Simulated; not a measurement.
# TiO2 (100): surface energy and levels, part 2 of 2

This session takes TiO2 and sets out to compute energy, relaxation and work function or band edges of the (100) face.

DFT PBEsol, scalar-relativistic, plane waves, PAW. Earlier steps stand in the parts before.

## Step 4: Relaxing the (100) slab

Input file input.yaml:

```yaml
crystal:
  lattice:
    - [2.9389939992, 0.0, 0.0]
    - [0.0, 4.5912476233, 0.0]
    - [0.0, 0.0, 28.2738593696]
  atoms:
    - { symbol: O, position: [0.5, 0.1955612568, 0.2652626902] }
    - { symbol: Ti, position: [0.0, 0.0, 0.297018884] }
    - { symbol: O, position: [0.5, 0.8044387432, 0.3287750777] }
    - { symbol: O, position: [0.0, 0.3044387432, 0.3464551367] }
    - { symbol: Ti, position: [0.5, 0.5, 0.3782113304] }
    - { symbol: O, position: [0.0, 0.6955612568, 0.4099675241] }
    - { symbol: O, position: [0.5, 0.1955612568, 0.4276475831] }
    - { symbol: Ti, position: [0.0, 0.0, 0.4594037768] }
    - { symbol: O, position: [0.5, 0.8044387432, 0.4911599705] }
    - { symbol: O, position: [0.0, 0.3044387432, 0.5088400295] }
    - { symbol: Ti, position: [0.5, 0.5, 0.5405962232] }
    - { symbol: O, position: [0.0, 0.6955612568, 0.5723524169] }
    - { symbol: O, position: [0.5, 0.1955612568, 0.5900324759] }
    - { symbol: Ti, position: [0.0, 0.0, 0.6217886696] }
    - { symbol: O, position: [0.5, 0.8044387432, 0.6535448633] }
    - { symbol: O, position: [0.0, 0.3044387432, 0.6712249223] }
    - { symbol: Ti, position: [0.5, 0.5, 0.702981116] }
    - { symbol: O, position: [0.0, 0.6955612568, 0.7347373098] }
basis:
  ecutwfc: 420
kpoints:
  mp_grid: { grid: [9, 6, 1] }
hamiltonian:
  xc: pbesol
scf:
  occupations: { method: gaussian, width: 0.05 }
output:
  forces: true
  eigenvalues: true
  write_density: true
  write_potential: true
  elf: true
  volumetric_format: npy
relax:
  adjacent_minimum: "off"
  f_tol: 0.02
  max_steps: 60
efield:
  axis: 3
  dipole_correction: true
  ramp_width: 0.04
```

Started as:

```console
$ dft run input.yaml --threads 2 --pin off --max-ram 5120MiB --backend cpu --events-out ev --progress --plain --runs-dir out
```

Standard output:

```text
Warning: RAYON_NUM_THREADS=2 ignored (pool sized by the plan → 2); use --threads N
Engine: dft, aarch64-unknown-linux-gnu
Pseudopotentials: kind: paw
Pseudopotential: O, paw, valence charge 6, recommended cutoff 420 eV (normal), O.paw
Pseudopotential: Ti, paw, valence charge 12, recommended cutoff 420 eV (normal), Ti.paw
Functional definition: PBEsol
  exchange = pbesol_x
  correlation = pbesol_c
Crystal: 18 atoms, lattice volume = 381.518 Å³
Basis set: ecut = 420 eV, 7413 PW (Γ), exchange–correlation on 40×64×384 points (8 copies of the dense FFT grid, shifted against one another)
Bands: 90, of which v1, the nominal top of the filled ones, is band 72 counted from 1 (71 counted from 0)
Symmetry: 2 space group operations
k-points: 20 of 54 (time reversal used)
Non-local potential: O, projectors of the file, l = 0: 2, l = 1: 2, l = 2: 1
Non-local potential: Ti, projectors of the file, l = 0: 3, l = 1: 2, l = 2: 3, l = 3: 1
PAW form: soft (Blöchl's): semilocal exchange-correlation on the pseudo side does not see the compensation charge
PAW frozen core: O, regenerated for the run's functional, and the local potential with it (the file was generated under x = pbe(κ = 0.804, μ = 0.2195149727645171), c = pbe(β = 0.06672455060314922))
PAW frozen core: Ti, regenerated for the run's functional, and the local potential with it (the file was generated under x = pbe(κ = 0.804, μ = 0.2195149727645171), c = pbe(β = 0.06672455060314922))
PAW one-centre angular grid: O, 110 points (default); XC on 64 Gauss nodes
PAW one-centre angular grid: Ti, 590 points (default); XC on 64 Gauss nodes
Initial density: superposition of atomic densities (neutral atoms: chi_scale 0, normalization atom), corrected by the library's trained network
Initial wavefunctions: pseudopotential atomic-orbital guess
Functional: x = pbesol(κ = 0.804, μ = 0.12345679012345678), c = pbesol(β = 0.046)
SCF iter   1: F=—  HF=-21596.187385 eV  |F-HF|=—  |Δ(HF+E_count)|=         —  Δρ=1.30e-2  dr2=5.61e-1  ethr=1.77e-3  p=0.000 e·Å  D=1.21e-13 V/Å  ΔV_dip=-0.00 eV  dr2_dipole=4.23e-8  V_vac-E_F(+/−)=6.19/6.19 eV  ⟨swp⟩=6.8  Hψ=7622  notcnv=0
efield: sawtooth ramp at fractional position 0.9800 (placed from the atoms, in the widest stretch of the axis that holds none; the zero of the levels goes with the place), width 0.0400; the density the first Hamiltonian is built on has a dipole p = 0.000 e·Å; the dipole correction subtracts the counter field D = 1.21e-13 V/Å, which shifts the + side's vacuum level by -0.00 eV against the − side's; the planar-averaged density in the ramp window peaks in size at 2.3e-6 e/Å³
preconditioner: auto → Resta (q_TF=auto, 2.319 Å⁻¹)  ε∞=5.1  [insulator: Δε(μ)=1.892 eV  Ē_g=9.192 eV  σ=0.050 eV  W_gap=1.00  n_scr=72 (ndim 8)  ℏωp=18.6 eV  f_vac=0.484  D(μ)=0.00/eV (n_scr^D=0)  ε∞_Penn≈5.1  vacuum switching on, ρ_ref=6.1e-3 e/Å³]
SCF iter   2: F=—  HF=-21596.123328 eV  |F-HF|=—  |Δ(HF+E_count)|=   6.41e-2  Δρ=8.62e-3  dr2=2.82e-1  ethr=3.89e-4  p=0.000 e·Å  D=2.10e-5 V/Å  ΔV_dip=-0.00 eV  dr2_dipole=2.48e-8  V_vac-E_F(+/−)=6.36/6.36 eV  ⟨swp⟩=2.0  Hψ=3140  notcnv=0  defer=260
SCF iter   3: F=—  HF=-21596.078367 eV  |F-HF|=—  |Δ(HF+E_count)|=   4.50e-2  Δρ=2.29e-3  dr2=1.71e-2  ethr=1.96e-4  p=0.000 e·Å  D=1.12e-5 V/Å  ΔV_dip=-0.00 eV  dr2_dipole=7.65e-9  V_vac-E_F(+/−)=6.41/6.41 eV  ⟨swp⟩=2.0  Hψ=2361  notcnv=0  defer=260
SCF iter   4: F=—  HF=-21596.077139 eV  |F-HF|=—  |Δ(HF+E_count)|=   1.23e-3  Δρ=1.43e-3  dr2=8.23e-3  ethr=1.19e-5  p=-0.000 e·Å  D=-2.64e-6 V/Å  ΔV_dip=0.00 eV  dr2_dipole=5.43e-10  V_vac-E_F(+/−)=6.44/6.44 eV  ⟨swp⟩=3.7  Hψ=3677  notcnv=0  defer=260
SCF iter   5: F=—  HF=-21596.076249 eV  |F-HF|=—  |Δ(HF+E_count)|=   8.90e-4  Δρ=4.47e-4  dr2=5.16e-4  ethr=5.72e-6  p=-0.000 e·Å  D=-2.54e-6 V/Å  ΔV_dip=0.00 eV  dr2_dipole=4.24e-10  V_vac-E_F(+/−)=6.47/6.47 eV  ⟨swp⟩=2.1  Hψ=2656  notcnv=0  defer=260
SCF iter   6: F=—  HF=-21596.076454 eV  |F-HF|=—  |Δ(HF+E_count)|=   2.05e-4  Δρ=1.32e-4  dr2=9.08e-5  ethr=3.58e-7  p=0.000 e·Å  D=4.84e-6 V/Å  ΔV_dip=-0.00 eV  dr2_dipole=1.62e-9  V_vac-E_F(+/−)=6.47/6.47 eV  ⟨swp⟩=2.0  Hψ=2254  notcnv=0  defer=260
SCF iter   7: F=—  HF=-21596.076465 eV  |F-HF|=—  |Δ(HF+E_count)|=   1.13e-5  Δρ=6.32e-5  dr2=1.61e-5  ethr=6.31e-8  p=0.000 e·Å  D=1.50e-6 V/Å  ΔV_dip=-0.00 eV  dr2_dipole=1.07e-10  V_vac-E_F(+/−)=6.46/6.46 eV  ⟨swp⟩=2.0  Hψ=2403  notcnv=0  defer=260
SCF iter   8: F=-21596.076469 eV  HF=-21596.076470 eV  |F-HF|=1.41e-6  |Δ(HF+E_count)|=   5.01e-6  Δρ=3.68e-5  dr2=6.33e-6  ethr=6.94e-9  p=-0.000 e·Å  D=-1.17e-7 V/Å  ΔV_dip=0.00 eV  dr2_dipole=4.32e-12  V_vac-E_F(+/−)=6.46/6.46 eV  ⟨swp⟩=19.0  Hψ=19420  notcnv=0
SCF 1 converged in 8 iterations: F = -21596.076469 eV  dr2 = 6.33e-6
relax step   1: F+E_penalty+E_count = -21596.07646863 eV  Δ(F+E_penalty+E_count) = +0.000e0 eV  max|allowed force component| = 3.833e0 eV/Å  Δτ_max = 0.0000 Å  (8 SCF iters, dr2 threshold 1.00e-5 eV, accepted)
[... from here on, the SCF cycles and remarks between the steps are left out ...]
relax step   2: F+E_penalty+E_count = -21596.87350829 eV  Δ(F+E_penalty+E_count) = -7.970e-1 eV  max|allowed force component| = 2.345e0 eV/Å  Δτ_max = 0.1537 Å  (7 SCF iters, dr2 threshold 1.00e-4 eV, accepted)
relax step   3: F+E_penalty+E_count = -21597.18009482 eV  Δ(F+E_penalty+E_count) = -3.066e-1 eV  max|allowed force component| = 1.191e0 eV/Å  Δτ_max = 0.1339 Å  (8 SCF iters, dr2 threshold 1.00e-4 eV, accepted)
relax step   4: F+E_penalty+E_count = -21597.37358064 eV  Δ(F+E_penalty+E_count) = -1.935e-1 eV  max|allowed force component| = 5.987e-1 eV/Å  Δτ_max = 0.1579 Å  (8 SCF iters, dr2 threshold 1.00e-4 eV, accepted)
relax step   5: F+E_penalty+E_count = -21597.43955814 eV  Δ(F+E_penalty+E_count) = -6.598e-2 eV  max|allowed force component| = 1.567e-1 eV/Å  Δτ_max = 0.0663 Å  (7 SCF iters, dr2 threshold 9.05e-5 eV, accepted)
relax step   6: F+E_penalty+E_count = -21597.44552557 eV  Δ(F+E_penalty+E_count) = -5.967e-3 eV  max|allowed force component| = 1.521e-1 eV/Å  Δτ_max = 0.0111 Å  (7 SCF iters, dr2 threshold 1.68e-6 eV, accepted)
relax step   7: F+E_penalty+E_count = -21597.44453543 eV  Δ(F+E_penalty+E_count) = +9.901e-4 eV  max|allowed force component| = 2.523e-1 eV/Å  Δτ_max = 0.0355 Å  (8 SCF iters, dr2 threshold 1.58e-6 eV, rejected (line search))
relax step   8: F+E_penalty+E_count = -21597.45239866 eV  Δ(F+E_penalty+E_count) = -6.873e-3 eV  max|allowed force component| = 3.128e-2 eV/Å  Δτ_max = 0.0169 Å  (11 SCF iters, accepted)
relax step   9: F+E_penalty+E_count = -21597.45264604 eV  Δ(F+E_penalty+E_count) = -2.474e-4 eV  max|allowed force component| = 1.688e-2 eV/Å  Δτ_max = 0.0076 Å  (7 SCF iters, accepted)
WARN: The output density's exchange-correlation potential varies sharply where the density is thin. Do not read a vacuum level from v_tot or v_xc, or from such a field of the output density. On a cell that repeats whose density bears no net charge and no dipole along the vacuum's axis use v_es (v_loc + v_h of the components); under efield.dipole_correction with no amplitude use v_es + v_field, which holds any external_charges[].barrier, or the levels of the report's work_function block, which leave it out; under a non-zero efield.amplitude the vacuum is tilted and has no level; on a cell that repeats and bears such a dipole with no correction it is tilted too, and efield.dipole_correction with no amplitude gives each side of its ramp a level where efield: is served; in a cell that repeats whose density bears a net charge (total_charge, or a fill off its count) it is curved and has none; of a slab under crystal.periodic whose density bears no net charge use v_es, which has a level on each side, short of where the two are joined; of another it falls or rises all the way out and has none; of a slab beside external_charges read slab_vacuum_level instead, which it has where they leave it neutral. The grid or the basis barely resolves most such structure, and the values can differ between equally converged runs; as a rule a tighter scf.convergence.dr2_threshold does not remove it. Where the density itself ripples (under the LDA too) a higher basis.ecutwfc lessens it. The files hold the spikes' plane waves up to the density's cutoff. Files: v_tot_of_output_density and the like, and their columns of v_z.tsv (output.write_potential); v_xc_of_output_density and the like, and their columns of v_comp_z.tsv (output.write_potential_components). Measured: with its Gaussian average of σ = 0.25 Å subtracted twice, the exchange-correlation potential is over 0.1 eV at 1150 of the grid points where the equally averaged density (valence and model cores) is under 1e-3 e/Å³, and 0.351 eV at the most among them, at an averaged density of 9.9e-4 e/Å³. The input density's (outcome.potential() and, of a run that writes arrays, v_tot and v_xc) is over 0.1 eV, so measured, at 304 points of its own thin density, 0.352 eV at the most. See output.write_potential in the manual, Limitations
SCF converged after 7 iterations
Free energy (F): -21597.452646 eV
Harris-Foulkes:  -21597.452646 eV  (|F-HF|=6.86e-8)
Internal energy: -21597.452646 eV  (E = F + TS)
E sigma→0 (E₀):  -21597.452646 eV
Fermi energy:    1.636030 eV
Dipole field:    D = -0.000000 V/Å  (p = -0.000001 e·Å, saw-weighted, corrected)
Work function:   Φ+ = 6.4814 eV   Φ− = 6.4811 eV
Levels:          The Fermi level and band energies are counted from a zero that moves with the ramp; work functions are not
--- Per-component energies (eV) ---
  E_band       = -2364.294522
  E_kinetic    = 3733.148764
  E_local      = -179754.592874  (includes V_loc(G=0)·N_el)
  E_nonlocal   = 603.881920
  E_hartree    = 88169.138756
  E_xc         = -1459.321046
  E_vxc        = -1857.287982  (∫ρ·V_xc dr)
  E_paw        = -7948.205232  (= ΣΔE_a)
  E_vpaw       = -1427.717290  (= ΣTr[D̂ρ^β])
  E_aug_tail   = 0.029767  (compensation charges beyond the density's cutoff)
  E_efield     = 0.000000  (sawtooth field / dipole correction)
  E_vefield    = 0.000000  (∫n·V_field dr)
  E_ewald      = 75057.207538
  E_core_change = 1.259761  (= ΣΔE_core)
  E_smearing   = -0.000000  (= −TS)
  E_closure    = -0.000000  (closes the sum)
  Σ components = -21597.452646   (vs F -21597.452646, Δ=0.00e0)
--- Forces (eV/Å), atoms counted from 1 ---
  atom   1  O      0.00000000    -0.00011303    -0.00269277
  atom   2  Ti     0.00000000    -0.01683791     0.00188349
  atom   3  O      0.00000000    -0.00254172     0.00834456
  atom   4  O      0.00000000     0.00809538     0.00768146
  atom   5  Ti     0.00000000     0.00556939    -0.01688029
  atom   6  O      0.00000000     0.00441272     0.00905908
  atom   7  O      0.00000000    -0.00025979     0.00632405
  atom   8  Ti     0.00000000    -0.00230393     0.00864261
  atom   9  O      0.00000000     0.00408701    -0.00344903
  atom  10  O      0.00000000     0.00408696     0.00344901
  atom  11  Ti     0.00000000    -0.00230415    -0.00864456
  atom  12  O      0.00000000    -0.00025917    -0.00632286
  atom  13  O      0.00000000     0.00441246    -0.00905842
  atom  14  Ti     0.00000000     0.00556889     0.01687833
  atom  15  O      0.00000000     0.00809351    -0.00767915
  atom  16  O      0.00000000    -0.00253985    -0.00834253
  atom  17  Ti     0.00000000    -0.01683732    -0.00188638
  atom  18  O      0.00000000    -0.00011328     0.00269272
  max |Σ_I F_I| component: 2.16e-4 eV/Å
--- Band table (eV; the first three rows and the last of 20) ---
  k-point 0: bands = ["-55.8577", "-55.8480", "-55.8280", "-55.8278", "-55.3789", "-55.3789", "-32.3023", "-32.2926", "-32.2630", "-32.2583", "-32.1881", "-32.1857", "-32.1584", "-32.1520", "-32.0842", "-32.0762", "-32.0673", "-32.0555", "-31.9096", "-31.9096", "-31.7618", "-31.7618", "-31.5527", "-31.5527", "-17.4260", "-17.1882", "-16.7684", "-16.4077", "-16.2407", "-16.2245", "-15.8330", "-15.7787", "-15.6770", "-15.6094", "-15.1512", "-15.1469", "-5.0378", "-4.7001", "-4.6095", "-4.4621", "-4.1958", "-3.8458", "-3.7470", "-3.5799", "-3.2419", "-3.2412", "-3.1543", "-3.1241", "-2.8890", "-2.6888", "-2.6883", "-2.5484", "-2.3600", "-2.1733", "-2.1095", "-1.6691", "-1.4463", "-1.3447", "-1.3239", "-1.2697", "-0.9239", "-0.9199", "-0.8048", "-0.7492", "-0.6989", "-0.4990", "-0.3660", "-0.1808", "-0.1070", "0.0206", "0.2838", "0.5340", "2.7381", "2.9490", "3.1044", "3.1958", "3.2987", "3.3721", "3.3780", "3.4953", "3.6321", "3.6980", "3.8761", "4.3655", "4.4237", "4.4701", "4.5148", "4.7725", "5.1335", "5.2976"]
[... 3 lines left out ...]
--- Relaxed structure (9 steps of the walk, 8 accepted, 0 SCFs on fresh bases) ---
  F+E_penalty+E_count = -21597.45264604 eV   max|allowed force component| = 1.688e-2 eV/Å
  atoms:
    - { symbol: O, position: [0.5, 0.14217661960467576, 0.2629959121526789] }
    - { symbol: Ti, position: [0.0, 0.03554710503637893, 0.2976977920053534] }
    - { symbol: O, position: [0.5, 0.7757080987908176, 0.3255773792111269] }
    - { symbol: O, position: [0.0, 0.2963064161216184, 0.3464117396234361] }
    - { symbol: Ti, position: [0.5, 0.5260494333952426, 0.3768163158080503] }
    - { symbol: O, position: [0.0, 0.6997578857431825, 0.4086484809841267] }
    - { symbol: O, position: [0.5, 0.1974123026757802, 0.4277238880474191] }
    - { symbol: Ti, position: [0.0, 0.022865637828691228, 0.4598463141022432] }
    - { symbol: O, position: [0.5, 0.8041764747440778, 0.4907611970584773] }
    - { symbol: O, position: [0.0, 0.30417647700474765, 0.5092388036114149] }
    - { symbol: Ti, position: [0.5, 0.5228656416714026, 0.5401536870275394] }
    - { symbol: O, position: [0.0, 0.6974123088239333, 0.5722761113346684] }
    - { symbol: O, position: [0.5, 0.19975789039667471, 0.5913515181160275] }
    - { symbol: Ti, position: [0.0, 0.026049440133636914, 0.6231836836424773] }
    - { symbol: O, position: [0.5, 0.796306427452025, 0.6535882589155158] }
    - { symbol: O, position: [0.0, 0.27570809864602525, 0.6744226195230945] }
    - { symbol: Ti, position: [0.5, 0.5355471126475709, 0.7023022095774123] }
    - { symbol: O, position: [0.0, 0.6421766292835183, 0.7370040892589378] }
```

Run time: 7.1 min. Hardware: 2 threads of Arm Neoverse V2, shared host; peak memory 0.95 GiB.

Relaxation path:

| step | E - E(step 1) (eV/cell) | largest force component (eV/Å) |
| --- | --- | --- |
| 1 | 0.0000 | 3.8327 |
| 2 | -0.7970 | 2.3451 |
| 3 | -1.1036 | 1.1912 |
| 4 | -1.2971 | 0.5987 |
| 5 | -1.3631 | 0.1567 |
| 6 | -1.3691 | 0.1521 |
| 7 | -1.3681 | 0.2523 |
| 8 | -1.3759 | 0.0313 |
| 9 | -1.3762 | 0.0169 |

Step 1 is the start. Step 7 was tried and not accepted.

This gives gap on the mesh 2.20 eV; ionisation potential 7.58 eV; electron affinity 5.38 eV.

Plane-averaged electrostatic potential energy of an electron across the slab, counted from the valence-band top:

z (Å), V (eV) and a bar:
```
     1.47       7.58 ##############################
     2.06       7.58 ##############################
     2.65       7.58 ##############################
     2.95       7.58 ##############################
     3.53       7.58 ##############################
     4.12       7.58 ##############################
     4.71       7.58 ##############################
     5.01       7.58 ##############################
     5.60       7.56 ##############################
     6.18       7.41 ##############################
     6.77       6.02 ##########################
     7.07       2.85 ###################
     7.66      -2.11 #######
     8.25      -3.51 ###
     8.84      -4.89 
     9.13      -4.34 #
     9.72      -3.82 ###
    10.31      -4.35 #
    10.90      -3.80 ###
    11.19      -3.98 ##
    11.78      -4.02 ##
    12.37      -3.69 ###
    12.96      -3.89 ##
    13.25      -3.93 ##
    13.84      -4.05 ##
    14.43      -4.05 ##
    15.02      -3.93 ##
    15.32      -3.89 ##
    15.90      -3.69 ###
    16.49      -4.02 ##
    17.08      -3.98 ##
    17.38      -3.80 ###
    17.97      -4.35 #
    18.55      -3.82 ###
    19.14      -4.34 #
    19.44      -4.89 
    20.03      -3.51 ###
    20.62      -2.11 #######
    21.21       2.85 ###################
    21.50       6.02 ##########################
    22.09       7.41 ##############################
    22.68       7.56 ##############################
    23.27       7.58 ##############################
    23.56       7.58 ##############################
    24.15       7.58 ##############################
    24.74       7.58 ##############################
    25.33       7.58 ##############################
    25.62       7.58 ##############################
    26.21       7.58 ##############################
    26.80       7.58 ##############################
```

Density in a lattice plane of the grid's cell (edges 4.59 and 28.27 Å, at 0.000 of the third edge), which holds Ti and O.

Ten even steps from '0' (0.00 e/Å³) to '9' (9.57 e/Å³):
```
000000
000000
000000
000000
000040
000000
111000
200000
000010
015000
910000
000051
026000
930000
000000
000000
000000
000000
000000
000000
```
Columns run along the first of these edges and rows up along the second, over one cell in 6 and 20 even steps from the bottom left corner. Atoms in the plane (fractional): Ti at (0.04, 0.30), O at (0.30, 0.35), O at (0.70, 0.41), Ti at (0.02, 0.46), O at (0.30, 0.51), O at (0.70, 0.57), Ti at (0.03, 0.62), O at (0.28, 0.67), O at (0.64, 0.74).

ELF in the same plane.

Ten even steps from ' ' (0.00) to '@' (0.83):
```
            
            
            
      ....  
    ::@@%%%%
  %%%%..**..
====@@::    
##..  --@@--
  ..----@@%%
  @@####    
--++    --::
      ****@@
..@@++**    
..##..    ::
            
            
            
            
            
            
```
Columns run along the first of these edges and rows up along the second, over one cell in 6 and 20 even steps from the bottom left corner. Atoms in the plane (fractional): Ti at (0.04, 0.30), O at (0.30, 0.35), O at (0.70, 0.41), Ti at (0.02, 0.46), O at (0.30, 0.51), O at (0.70, 0.57), Ti at (0.03, 0.62), O at (0.28, 0.67), O at (0.64, 0.74).

Both are smooth fields of the valence electrons: close to the nuclei they are not physical.

Maxima of ELF outside the ion cores: 0.85 beside O, off the lines to its neighbours, 0.6 Å from O; 0.84 in the shell around O, 0.6 Å from O.

## Step 5: What the (100) slab gives

γ = (E_slab − N E_bulk) / (2A); here N = 18 and A = 13.49 Å².

|  | as cut | relaxed |
| --- | --- | --- |
| surface energy, mean of both faces | 1.63 J/m² | 0.81 J/m² |
| gap of the slab on the mesh | 2.08 eV | 2.20 eV |
| bulk valence top under the vacuum level | 7.38 eV | 7.40 eV |
| bulk conduction bottom under the vacuum level | 5.51 eV | 5.53 eV |
| dipole along +c (e·Å/cell) | 0.000 | 0.000 |

The bulk's band edges are placed through the mean potential in the slab's middle.

Spacings of the planes, from the bottom up:

```
plane  atoms  spacing to the next, as cut (Å)  relaxed (Å)  change (%)  rumpling (Å)
    1      O                            0.898        0.981        +9.3         0.000
    2     Ti                            0.898        0.788       -12.2         0.000
    3      O                            0.500        0.589       +17.8         0.000
    4      O                            0.898        0.860        -4.3         0.000
    5     Ti                            0.898        0.900        +0.2         0.000
    6      O                            0.500        0.539        +7.9         0.000
    7      O                            0.898        0.908        +1.2         0.000
    8     Ti                            0.898        0.874        -2.6         0.000
    9      O                            0.500        0.522        +4.5         0.000
   10      O                            0.898        0.874        -2.6         0.000
   11     Ti                            0.898        0.908        +1.2         0.000
   12      O                            0.500        0.539        +7.9         0.000
   13      O                            0.898        0.900        +0.2         0.000
   14     Ti                            0.898        0.860        -4.3         0.000
   15      O                            0.500        0.589       +17.8         0.000
   16      O                            0.898        0.788       -12.2         0.000
   17     Ti                            0.898        0.981        +9.3         0.000
   18      O                                                                   0.000
```

## Step 6: Summary of results

This closing draws on all 2 parts.

| quantity | value |
| --- | --- |
| surface energy, (100), cut with O on top | 0.81 J/m² |
| bulk valence top under the vacuum level, (100), cut with O on top | 7.40 eV |

**Reading.** The outermost spacing at the top of (100) expands by 9.3 %, and relaxation gains 0.817 J/m² a face. Another spacing, gap 15 from the bottom, changes more, by +17.8 %.
